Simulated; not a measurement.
## Lattice dynamics at Γ of CaCl2 (P4_2/mnm)

Perturbation theory with PBEsol on the PBEsol cell, ground state and force constants on a 4×4×6 mesh. No spin polarisation and no zero-point or thermal motion.

It is tetragonal, P4_2/mnm (No. 136); a = 6.346 Å, c = 4.132 Å in the conventional setting, 27.74 Å³ an atom. Around Ca lie 6 Cl at 2.72 Å; around Cl lie 3 Ca at 2.72 Å.

```cif
data_structure
_symmetry_space_group_name_H-M 'P 1'
_symmetry_Int_Tables_number 1
_cell_length_a 6.3463
_cell_length_b 6.3463
_cell_length_c 4.1320
_cell_angle_alpha 90.000
_cell_angle_beta 90.000
_cell_angle_gamma 90.000
_cell_volume 166.42
loop_
_atom_site_label
_atom_site_type_symbol
_atom_site_fract_x
_atom_site_fract_y
_atom_site_fract_z
_atom_site_occupancy
Ca1 Ca 0.50000 0.50000 0.50000 1
Ca2 Ca 0.00000 0.00000 0.00000 1
Cl1 Cl 0.69671 0.69671 0.00000 1
Cl2 Cl 0.80329 0.19671 0.50000 1
Cl3 Cl 0.30329 0.30329 0.00000 1
Cl4 Cl 0.19671 0.80329 0.50000 1
```

Optical modes without the longitudinal term (negative means imaginary):
```json
{"ω (cm⁻¹)": "-13", "degeneracy": "1", "IR intensity, summed over the level ((D/Å)²/amu)": "0.00"}
{"ω (cm⁻¹)": "72", "degeneracy": "1", "IR intensity, summed over the level ((D/Å)²/amu)": "0.00"}
{"ω (cm⁻¹)": "78", "degeneracy": "2", "IR intensity, summed over the level ((D/Å)²/amu)": "2.43"}
{"ω (cm⁻¹)": "97", "degeneracy": "1", "IR intensity, summed over the level ((D/Å)²/amu)": "0.00"}
{"ω (cm⁻¹)": "155", "degeneracy": "2", "IR intensity, summed over the level ((D/Å)²/amu)": "0.00"}
{"ω (cm⁻¹)": "206", "degeneracy": "1", "IR intensity, summed over the level ((D/Å)²/amu)": "0.00"}
{"ω (cm⁻¹)": "213", "degeneracy": "2", "IR intensity, summed over the level ((D/Å)²/amu)": "5.37"}
{"ω (cm⁻¹)": "219", "degeneracy": "1", "IR intensity, summed over the level ((D/Å)²/amu)": "11.89"}
{"ω (cm⁻¹)": "223", "degeneracy": "1", "IR intensity, summed over the level ((D/Å)²/amu)": "0.00"}
{"ω (cm⁻¹)": "239", "degeneracy": "2", "IR intensity, summed over the level ((D/Å)²/amu)": "12.96"}
{"ω (cm⁻¹)": "248", "degeneracy": "1", "IR intensity, summed over the level ((D/Å)²/amu)": "0.00"}
```

One optical level at Γ is imaginary (13i cm⁻¹, printed negative), so this structure is unstable at this level. Of the real levels 4 are infrared active, the strongest at 239 cm⁻¹.

The clamped-ion dielectric constant comes out as 2.81 along x and y, 2.91 along z. Born charges, averaged over directions: Ca +2.39, Cl -1.20 e.

For comparison, on the r2SCAN cell the mean ε∞ is 2.64 with r2SCAN (ground state on 4×4×6; least gap 5.92 eV), 2.77 with PBE (ground state on 4×4×6; least gap 5.33 eV).

Time and hardware: 8 timed runs behind this took 8.2 s to 2.5 min of wall time each (median 22 s), on 2 threads of AMD EPYC 7R13 (Zen 3). Among them: r2SCAN single point (6 atoms), 8.2 s; PBE band structure (6 atoms), 10 s; PBE relaxation (6 atoms), 13 s; PBEsol relaxation (6 atoms), 15 s; r2SCAN relaxation (6 atoms), 28 s; PBEsol phonon run, 2.5 min. Launch command: `dft run input.yaml --threads 2 --pin off --max-ram 29491MiB --backend cpu --events-out ev --progress --plain --runs-dir out`. The times give a sense of scale, and aren't a controlled comparison. The hosts were shared with other jobs. The program was a development build.
